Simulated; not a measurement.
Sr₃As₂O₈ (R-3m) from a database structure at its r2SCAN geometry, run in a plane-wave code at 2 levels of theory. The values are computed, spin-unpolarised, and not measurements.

The r2SCAN input:
```yaml
crystal:
  lattice:
    - [2.7939987659, 1.6131159396, 6.6879494369]
    - [-2.7939987659, 1.6131159396, 6.6879494369]
    - [0.0, -3.2262318792, 6.6879494369]
  atoms:
    - { symbol: Sr, position: [0.0, 0.0, 0.0] }
    - { symbol: Sr, position: [0.2032688074, 0.2032688074, 0.2032688074] }
    - { symbol: Sr, position: [0.7967311926, 0.7967311926, 0.7967311926] }
    - { symbol: As, position: [0.5937663771, 0.5937663771, 0.5937663771] }
    - { symbol: As, position: [0.4062336229, 0.4062336229, 0.4062336229] }
    - { symbol: O, position: [0.2694687964, 0.7641733062, 0.2694687964] }
    - { symbol: O, position: [0.2358266938, 0.7305312036, 0.7305312036] }
    - { symbol: O, position: [0.677365578, 0.677365578, 0.677365578] }
    - { symbol: O, position: [0.322634422, 0.322634422, 0.322634422] }
    - { symbol: O, position: [0.7305312036, 0.7305312036, 0.2358266938] }
    - { symbol: O, position: [0.2694687964, 0.2694687964, 0.7641733062] }
    - { symbol: O, position: [0.7641733062, 0.2694687964, 0.2694687964] }
    - { symbol: O, position: [0.7305312036, 0.2358266938, 0.7305312036] }
kpoints:
  mp_grid: { grid: [6, 6, 6] }
  band_path:
    path:
      - [0.0, 0.0, 0.0]
      - [0.5, 0.5, 0.5]
      - [0.7945492131, 0.2054507869, 0.5]
      - [0.5, -0.2054507869, 0.2054507869]
      - [0.5, 0.0, 0.0]
      - [0.3527253934, -0.3527253934, 0.0]
      - [0.6472746066, 0.0, 0.3527253934]
      - [0.5, 0.0, 0.5]
    npoints: 1
hamiltonian:
  xc: r2scan
scf:
  occupations: { method: fixed }
  n_extra_bands: 7
output:
  forces: true
  stress: true
  eigenvalues: true
```

Main results, then, where recorded, the levels near the gap in eV from the Fermi energy (columns number the bands from 0), one row a point of the path (Γ, T, H₂, H₀, L, S₀, S₂, F):
```
Crystal: 13 atoms, lattice volume = 180.857 Å³
Symmetry: 12 space group operations
Space group: R-3m (ITA 166)
```
```
Basis set: ecut = 500 eV, 4597 PW (Γ)
Bands: 61, of which v1, the nominal top of the filled ones, is band 54 counted from 1 (53 counted from 0)
k-points: 32 of 216
Free energy (F): -24955.139593 eV
Fermi energy:    6.758770 eV
--- Forces (eV/Å), atoms counted from 1 ---
  atom   1  Sr      0.00000      0.00000      0.00000
  atom   2  Sr      0.00000      0.00000      0.00087
  atom   3  Sr      0.00000      0.00000    -0.00087
  atom   4  As      0.00000      0.00000      0.00179
  atom   5  As      0.00000      0.00000    -0.00179
  atom   6  O       0.00022    -0.00013      0.00041
  atom   7  O       0.00022      0.00013    -0.00041
  atom   8  O       0.00000      0.00000      0.00016
  atom   9  O       0.00000      0.00000    -0.00016
  atom  10  O       0.00000    -0.00025    -0.00041
  atom  11  O       0.00000      0.00025      0.00041
  atom  12  O     -0.00022    -0.00013      0.00041
  atom  13  O     -0.00022      0.00013    -0.00041
--- Stress (GPa, compression-positive) ---
        0.011960       0.000000       0.000000
        0.000000       0.011960       0.000000
        0.000000       0.000000       0.007872
  P = ⅓ Tr σ = 0.0106 GPa (0.106 kbar)
```
```tsv
band_49	band_50	band_51	band_52	band_53	band_54	band_55	band_56
-0.396	-0.349	-0.349	-0.326	-0.070	5.029	6.192	6.983
-0.283	-0.283	-0.084	0.000	0.000	6.106	6.303	6.599
-0.816	-0.433	-0.374	-0.298	-0.207	6.912	6.934	7.544
-0.816	-0.433	-0.374	-0.298	-0.207	6.912	6.934	7.544
-0.505	-0.432	-0.384	-0.354	-0.209	6.630	6.654	7.879
-0.836	-0.392	-0.373	-0.361	-0.206	6.878	6.941	7.590
-0.836	-0.392	-0.373	-0.361	-0.206	6.878	6.941	7.590
-0.544	-0.411	-0.370	-0.197	-0.157	6.821	6.867	7.625
```

The r2SCAN gap is indirect, 5.03 eV (T to Γ), below the direct gap of 5.10 eV at Γ.

Question: In the first input these blocks are replaced (the band path and keys that only write files left aside):
```yaml
kpoints:
  mp_grid: { grid: [4, 4, 4] }
hamiltonian:
  xc: hse06
```
What comes out?

Answer:
```
Basis set: ecut = 420 eV, 3587 PW (Γ)
Bands: 61, of which v1, the nominal top of the filled ones, is band 54 counted from 1 (53 counted from 0)
k-points: 13 of 64
Exchange kernel: α = 0.2500, screened, ω = 0.2079 Å⁻¹, Wigner–Seitz truncation, v(0) = 1046.5207 eV·Å³, q-mesh 4×4×4
hybrid outer 1: dexx = +5.164e-2 eV, tail = 3.94e-4 eV
hybrid outer 2: dexx = +2.120e-6 eV, tail = 7.46e-8 eV, Δε = 1.98e-3 eV, ΔF = 2.00e-2 eV/Å
hybrid outer 3: dexx = +1.538e-9 eV, tail = 1.93e-9 eV, Δε = 1.85e-5 eV, ΔF = 1.30e-4 eV/Å
Free energy (F): -24902.988478 eV
Fermi energy:    5.943179 eV
--- Forces (eV/Å), atoms counted from 1 ---
  atom   1  Sr      0.00000      0.00000      0.00000
  atom   2  Sr      0.00000      0.00000      0.02540
  atom   3  Sr      0.00000      0.00000    -0.02540
  atom   4  As      0.00000      0.00000      0.04571
  atom   5  As      0.00000      0.00000    -0.04571
  atom   6  O       0.20782    -0.11999    -0.10292
  atom   7  O       0.20782      0.11999      0.10292
  atom   8  O       0.00000      0.00000    -0.23638
  atom   9  O       0.00000      0.00000      0.23638
  atom  10  O       0.00000    -0.23997      0.10292
  atom  11  O       0.00000      0.23997    -0.10292
  atom  12  O     -0.20782    -0.11999    -0.10292
  atom  13  O     -0.20782      0.11999      0.10292
--- Stress (GPa, compression-positive) ---
        0.006240       0.000000       0.000000
        0.000000       0.006240       0.000000
        0.000000       0.000000      -0.819901
  P = ⅓ Tr σ = -0.2691 GPa (-2.691 kbar)
```
```tsv
band_49	band_50	band_51	band_52	band_53	band_54	band_55	band_56
-0.415	-0.330	-0.319	-0.319	-0.060	6.147	7.491	8.120
-0.291	-0.291	-0.075	0.000	0.000	7.325	7.530	7.736
-0.823	-0.455	-0.399	-0.311	-0.213	8.219	8.252	8.716
-0.823	-0.455	-0.399	-0.311	-0.213	8.219	8.252	8.716
-0.495	-0.448	-0.385	-0.378	-0.238	7.924	7.944	9.070
-0.848	-0.418	-0.397	-0.368	-0.214	8.178	8.259	8.768
-0.848	-0.418	-0.397	-0.368	-0.214	8.178	8.259	8.768
-0.524	-0.422	-0.395	-0.210	-0.156	8.110	8.176	8.794
```
The HSE06 gap is indirect, 6.15 eV (T to Γ), below the direct gap of 6.21 eV at Γ. The mean pressure at these positions is -0.3 GPa, compression counted positive. (The program warns that its thresholds are loose for a hybrid's stress.)

Small level splittings and stresses of the hybrids carry the error of their coarser meshes.

Totals of different functionals can't be compared.

The runs are scalar-relativistic, without spin-orbit coupling.

Run times: 5 timed runs behind this (inputs of 13 atoms) took 15 s to 3.7 min of wall time each (median 80 s), on one NVIDIA H100 GPU, with one thread of AMD EPYC 7R13 (Zen 3). Among them: r2SCAN single point, 15 s; r2SCAN relaxation, 80 s; HSE06 single point, 2.6 min. The times give a sense of scale, and aren't a controlled comparison. The hosts were shared, so the times are rough. The program was a development build.
